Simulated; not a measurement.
Wires are cut from relaxed bulk NbC (Fm-3m, 11.28 Å³/atom, gap on the mesh 0.00 eV); atoms and period are relaxed, and energies count from that bulk.

All numbers below come from DFT PBE, scalar-relativistic, plane waves, PAW.

Cutoff 420 eV, Gaussian smearing of 0.05 eV, energies at zero smearing, symmetry of each start kept, no spin polarisation.

```json
{"start": "[001] wire, 12 host atoms a period", "atoms": "12", "k mesh": "1×1×8", "excess energy (eV per host atom)": "1.318", "line energy (eV/Å)": "3.731", "period (Å)": "4.238", "gap on the mesh (eV)": "0", "highest filled level or Fermi level under vacuum (eV)": "3.60"}
{"start": "[001] wire, 16 host atoms a period", "atoms": "16", "k mesh": "1×1×8", "excess energy (eV per host atom)": "1.185", "line energy (eV/Å)": "4.400", "period (Å)": "4.309", "gap on the mesh (eV)": "0", "highest filled level or Fermi level under vacuum (eV)": "4.04"}
```

Each run keeps its start's symmetry and one magnetic start, so lower states can exist.

Cost: 2 runs of about 5.2 core-minutes in all, on AMD EPYC 9R45 (Zen 5) (shared hosts).